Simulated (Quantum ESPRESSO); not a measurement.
InRh:

```
In Rh
1.0
     3.19600    0.00000    0.00000
     0.00000    3.19600    0.00000
     0.00000    0.00000    3.19600
In Rh
1 1
Cartesian
  1.5980 1.5980 1.5980
  0.0000 0.0000 0.0000
```

Base run:

| Quantity | Value |
| --- | --- |
| Program | Quantum ESPRESSO 7.5 |
| Functional | PBEsol |
| Potentials or basis | GBRV 1.5 PBEsol |
| Cutoff | 762 eV |
| Density cutoff | 6095 eV |
| k mesh | 8 × 8 × 8 |
| Occupations | fermi-dirac, width 0.05 eV |
| Spin | no spin polarisation |

Its results: band gap on the k mesh none (metal or under the smearing width); pressure -1.8 GPa.

Question: The run is repeated on the same cell with these changes: potentials or basis from GBRV 1.5 PBEsol to PseudoDojo 0.4.1 SR PBEsol standard; cutoff from 762 eV to 1197 eV; density cutoff from 6095 eV to 4789 eV; valence electrons from 28 to 30. What comes out?

Answer: Band gap on the k mesh none (metal or under the smearing width); pressure -0.6 GPa.

Caveats: spin-orbit coupling is left out, which moves the levels of the heavy elements (some runs).

Wall-clock times with 2 atoms in the input: PBEsol single point, 25 s on 2 MPI ranks of Arm Neoverse N1; PBEsol band structure, 48 s on 2 MPI ranks of Arm Neoverse V2. The times give a sense of scale, and aren't a controlled comparison. The hosts were shared, so the times are rough.
